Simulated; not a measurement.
**Ta2Co: equation of state with PBE**

Ta2Co:

```
CELL_PARAMETERS angstrom
-3.04214 3.04214 2.48276
3.04214 -3.04214 2.48276
3.04214 3.04214 -2.48276
ATOMIC_POSITIONS crystal
Ta 0.33865 0.83865 0.17729
Ta 0.83865 0.66135 0.50000
Ta 0.16135 0.33865 0.50000
Ta 0.66135 0.16135 0.82271
Co 0.75000 0.75000 0.00000
Co 0.25000 0.25000 0.00000
```

The cell comes from a database or a generator and needn't be the stable form of this composition.

| Quantity | Value |
| --- | --- |
| Program | unnamed code |
| Task | equation of state |
| Functional | PBE |
| Potentials or basis | built-in PAW |
| Cutoff | 420 eV |
| Density cutoff | 1680 eV |
| k mesh | 7 × 7 × 7 |
| Occupations | fermi-dirac, width 0.05 eV |
| Spin | collinear spin, ferromagnetic start |
| Starting moments | [0.0, 0.0, 0.0, 0.0, 2.0, 2.0] μB |

| Quantity | Value |
| --- | --- |
| Equilibrium volume | 15.58 Å³/atom |
| Bulk modulus at fixed shape and positions | 224 GPa |
| Pressure derivative of the bulk modulus | 4.1 |

Energy against volume, from the lowest point:
```csv
volume (Å³/atom),energy (meV/atom)
14.399,71.79
14.705,38.05
15.012,15.54
15.318,3.18
15.624,0.00
15.931,5.14
16.237,17.79
```

All runs of the series together: 84 s on 2 threads of INTEL(R) XEON(R) PLATINUM 8581C CPU @ 2.10GHz (Emerald Rapids), with other jobs on the host.

Caveat: the cell was scaled at fixed shape and fractional positions, which overstates the stiffness of a crystal with free parameters, most of all of layers and chains. The run has no spin-orbit coupling, so splittings on Ta are missing.
